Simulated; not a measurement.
Runs of the program on CuF2. Symmetry: I4/mmm, No. 139, tetragonal system. Conventional cell: a = 3.733 Å, b = 3.733 Å, c = 11.934 Å, α = 90.00°, β = 90.00°, γ = 90.00°. Around Cu (site symmetry 4/mmm) lie 4 F at 1.87 Å. F (site symmetry mmm) is surrounded by 2 Cu at 1.87 Å. The cell comes from a database or a generator and needn't be the stable form of this composition.

```tsv
screening (1/Å)	gap on the mesh (eV)	pressure (GPa)
0.4	none	(a)
0.3	none	-0.6
0.2	none	-0.6
0.15	none	-0.6
0.6	none	-0.4
0.1	none	-0.7
```

Alike in all rows: task single point; level HSE06 form with a typed share of exact exchange; potentials or basis built-in PAW; no spin polarisation; cell as given; k mesh 5 × 5 × 5; cutoff (eV) 420; smearing fermi-dirac 0.05 eV; the mesh is coarse, so values aren't converged.

**Question.** Fill in the values left out.

**Answer.** (a) -0.5.

Caveats: all runs use coarse meshes; an odd number of electrons without spin polarisation forces a metal; a magnetic or distorted state may lie lower; the run has no spin polarisation; the PAW data sets come from PBE, with cores solved anew for the run's functional, which leaves a small shift of forces and pressure; the thresholds are loose for stress.

A gap of «none» marks a metal or a gap under the smearing width.

Run times: 6 timed runs behind this (inputs of 3 atoms) needed 38 to 47 s of wall time each (median 38 s), on 2 threads of Arm Neoverse V1. Launch command: `dft run input.yaml --threads 2 --pin off --max-ram 5632MiB --backend cpu --events-out ev --progress --plain --runs-dir out`. The hosts were shared, and the program was a development build.
